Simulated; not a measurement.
A 6-atom cell of H4NBr started from a crystallographic database with hydrogen sites as listed, relaxed with r2SCAN+rVV10. The symmetry is P-43m (No. 215, cubic); conventional cell a = 3.986 Å, 10.55 Å³ an atom. H has 1 N at 1.03 Å and 1 Br at 2.42 Å; Br has 4 H at 2.42 Å; N has 4 H at 1.03 Å.

```yaml
crystal:
  lattice:
    - [3.98575, 0.00000, 0.00000]
    - [0.00000, 3.98575, 0.00000]
    - [0.00000, 0.00000, 3.98575]
  atoms:
    - { symbol: H, position: [0.14957, 0.14957, 0.14957] }
    - { symbol: H, position: [0.14957, 0.85043, 0.85043] }
    - { symbol: H, position: [0.85043, 0.85043, 0.14957] }
    - { symbol: H, position: [0.85043, 0.14957, 0.85043] }
    - { symbol: Br, position: [0.50000, 0.50000, 0.50000] }
    - { symbol: N, position: [0.00000, 0.00000, 0.00000] }
```

The questions ask for values computed with a plane-wave code on this geometry. (Simulation; no magnetic order is allowed.)

Given (6×6×6 mesh): PBE gives an indirect gap of 4.26 eV, from M to Γ; the least direct gap is 4.34 eV at Γ.

Task: What does PBE+SOC give for the gap (6×6×6 mesh)?

Result: PBE+SOC gives a direct gap of 4.18 eV at Γ. The gap differs by -0.08 eV from PBE's.

Task: How does the gap change from PBE to r2SCAN (6×6×6)?

Result: With r2SCAN the valence top lies at M and the conduction bottom at Γ, 4.86 eV higher; the smallest vertical gap, at Γ, is 4.93 eV. The gap differs by +0.60 eV from PBE's.

Task: What does HSE06 give for the gap (4×4×4 mesh)?

Result: The HSE06 gap is indirect, 5.50 eV (M to Γ), below the direct gap of 5.58 eV at Γ. The gap differs by +1.24 eV from PBE's.

Task: How does the gap change from PBE to r2SCAN0 (4×4×4)?

Result: With r2SCAN0 the valence top lies at M and the conduction bottom at Γ, 6.54 eV higher; the smallest vertical gap, at Γ, is 6.62 eV. The gap differs by +2.28 eV from PBE's.

Task: What are ε∞ and the Born charges with r2SCAN?

Result: The electronic dielectric tensor ε∞ is 2.99 in all directions. Born charges, averaged over directions: H +0.55, Br -1.25, N -0.94 e. The program notes that the ground state's band table doesn't vouch for all the bands that the response reads.

Task: What do these levels agree on?

Result: r2SCAN covers 49 % of the step from PBE to HSE06. Spin-orbit coupling moves the least or the direct gap by up to 0.16 eV, so it has to be included where a tenth of an eV counts. The levels disagree on the kind of gap: direct with PBE+SOC; indirect with LDA, PBE, r2SCAN, HSE06, DDH-PBE0, PBE0, r2SCAN0.

Only the levels marked +SOC include spin-orbit coupling.

The meshes of the hybrids are coarse, so their gaps aren't converged to the digits shown.

Time and hardware: 12 timed runs behind this (inputs of 6 atoms) needed 0.89 to 22 s of wall time each (median 8.6 s), on 2 threads of AMD EPYC 7R13 (Zen 3), plus one NVIDIA H100 GPU for 7 of the runs. Of these: LDA single point, 0.89 s on 2 threads; PBE band structure, 1.5 s on 2 threads; r2SCAN single point, 2.1 s on 2 threads; r2SCAN+rVV10 relaxation, 10 s on 2 threads; PBE0 single point, 11 s on one NVIDIA H100 GPU, with 2 threads; r2SCAN0 single point, 12 s on one NVIDIA H100 GPU, with 2 threads. Each time covers all that its run computed. The hosts were shared, and the program was a development build.
